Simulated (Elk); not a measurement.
## Density of states of Ce

```
Ce
1.0
     1.54700   -3.00350    0.00000
     1.54700    3.00350    0.00000
     0.00000    0.00000    5.24600
Ce
2
Direct
  0.89500 0.10500 0.75000
  0.10500 0.89500 0.25000
```

Conventional cell: a = 3.094 Å, b = 6.007 Å, c = 5.246 Å, α = 90.00°, β = 90.00°, γ = 90.00°. Ce (atom 1) is surrounded by 4 Ce at 2.91 to 3.09 Å.

The cell comes from COD entry 1533274, which wasn't checked; take it as a given geometry.

Semilocal functionals without a Hubbard term describe localised f shells poorly; where the shell is localised, the real material differs.

No spin–orbit coupling, which matters for the heavy atoms here.

Method: DFT, PBE, all-electron APW+lo, Dirac cores, scalar-relativistic bands (Elk 11.2.3 with local patches).

Sampling and basis: a Γ-centred 10×10×6 k mesh, Fermi–Dirac smearing of 0.0544 eV, R·Kmax = 8 on the mean sphere radius, lmax = 10, spin-polarised from start moments Ce1 up, Ce2 up (the moments died away, and the run ended non-magnetic); no run of a second program bears this one out, and levels, gaps and moments can depend on Elk's basis and start.

States per eV and cell, averaged over 0.4 eV, from -3.2 to 1.6 eV, with energies (bin centres) from the Fermi level; empty bins are left out. The partial columns, the largest 4 alone, are parts inside the muffin-tin spheres by angular momentum, or the part between the spheres (interstitial), summed over atoms of an element.

```json
{"E (eV)": "-3.1", "total": "0.01", "Ce f": "0.00", "interstitial": "0.00", "Ce d": "0.00", "Ce p": "0.00"}
{"E (eV)": "-2.7", "total": "0.36", "Ce f": "0.01", "interstitial": "0.21", "Ce d": "0.13", "Ce p": "0.00"}
{"E (eV)": "-2.3", "total": "0.89", "Ce f": "0.05", "interstitial": "0.51", "Ce d": "0.31", "Ce p": "0.01"}
{"E (eV)": "-2.0", "total": "1.83", "Ce f": "0.12", "interstitial": "1.01", "Ce d": "0.61", "Ce p": "0.03"}
{"E (eV)": "-1.6", "total": "3.20", "Ce f": "0.30", "interstitial": "1.70", "Ce d": "1.01", "Ce p": "0.06"}
{"E (eV)": "-1.2", "total": "3.66", "Ce f": "0.50", "interstitial": "1.83", "Ce d": "1.11", "Ce p": "0.09"}
{"E (eV)": "-0.8", "total": "3.44", "Ce f": "0.82", "interstitial": "1.48", "Ce d": "0.98", "Ce p": "0.09"}
{"E (eV)": "-0.4", "total": "4.64", "Ce f": "1.85", "interstitial": "1.63", "Ce d": "0.98", "Ce p": "0.12"}
{"E (eV)": "0.0", "total": "5.89", "Ce f": "3.75", "interstitial": "1.35", "Ce d": "0.64", "Ce p": "0.09"}
{"E (eV)": "0.4", "total": "10.52", "Ce f": "8.54", "interstitial": "1.34", "Ce d": "0.51", "Ce p": "0.08"}
{"E (eV)": "0.7", "total": "19.93", "Ce f": "17.72", "interstitial": "1.43", "Ce d": "0.60", "Ce p": "0.12"}
{"E (eV)": "1.1", "total": "23.68", "Ce f": "21.46", "interstitial": "1.33", "Ce d": "0.69", "Ce p": "0.14"}
{"E (eV)": "1.5", "total": "10.59", "Ce f": "8.85", "interstitial": "0.88", "Ce d": "0.70", "Ce p": "0.12"}
```

Q: Which of the resolved shells contributes most within 0.3 eV of the Fermi level?

A: Ce f, with 70 % of all states there; Ce d follows with 9 %.

Q: Where is the centre of the filled Ce f states between -15 eV and the top of the filled states?

A: -0.59 eV from the Fermi level.

Time and hardware: the Elk run behind this (2 atoms in its input) needed 15 min on one thread of Arm Neoverse V1. Command: `OMP_NUM_THREADS=1 elk`. The host was shared with other jobs, which can slow a run.
